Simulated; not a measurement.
# Rb3MgH5: which input changes reach the field gradients?

Cell: a Materials Project structure (computed, not necessarily an observed phase), taken as it stands.

```cif
data_Rb3MgH5
_symmetry_space_group_name_H-M 'I4/mcm'
_symmetry_Int_Tables_number 140
_cell_length_a 8.0247
_cell_length_b 8.0247
_cell_length_c 12.3238
_cell_angle_alpha 90.000
_cell_angle_beta 90.000
_cell_angle_gamma 90.000
loop_
_atom_site_label
_atom_site_type_symbol
_atom_site_symmetry_multiplicity
_atom_site_Wyckoff_symbol
_atom_site_fract_x
_atom_site_fract_y
_atom_site_fract_z
Rb1 Rb 8 h 0.6856 0.1856 0.0000
Rb5 Rb 4 a 0.0000 0.0000 0.2500
Mg Mg 4 b 0.5000 0.0000 0.2500
H9 H 16 l 0.6291 0.1291 0.3419
H17 H 4 c 0.0000 0.0000 0.5000
```

One atom of each set is listed; the run and its k-mesh use a cell of 18 atoms with edges of 8.38, 8.38, 8.38 Å.

Reference run. All values are calculated (DFT, PBE, plane waves and PAW, scalar-relativistic, 420 eV cutoff, Γ-centred 5×5×5 k-points, Fermi–Dirac smearing 0.02 eV), not measured.

It gives V_zz (10²¹ V/m²) Rb1 -3.71 (η 0.44), Mg -0.64 (η 0.00), H9 0.47 (η 0.03), among others. Each of these runs changes the input as listed (caps on SCF iterations aside):

A. total_charge: not typed → 6
B. magnetization: not typed → {spin_polarized: true, spin_orbit: true}; hamiltonian.pseudopotentials: {kind: paw} → {kind: nc}

Q: Which of these changes matter for the gradients?

A: 

```
run  Rb1 V_zz (η)   Mg V_zz (η)  H9 V_zz (η)  largest change of a gradient tensor, all atoms                                                                                                              note
  A  -1.90 (0.61)  -2.04 (0.00)  0.50 (0.11)                                            5.24  converged; cell charge +6 on a uniform background; no gap left; on Rb1 the largest value lies along another axis
  B             –             –            –                                               –                                                                      refused: 3 input errors — fix all and re-run
```

Run A moves a gradient tensor by up to 5.24, on Rb1 (V_zz from -3.71 to -1.90); against its own size the tensor moves most on Mg among sites above 0.3 (by 1.41, V_zz from -0.64 to -2.04). Run A holds a charge that the system can't hold, so its numbers aren't properties of the crystal. Run B holds spin-orbit coupling on scalar files.

On the reference run: Without spin–orbit coupling (the program notes it for Rb) the gradients can shift by some per cent, and by up to a factor of two, as the program warns.
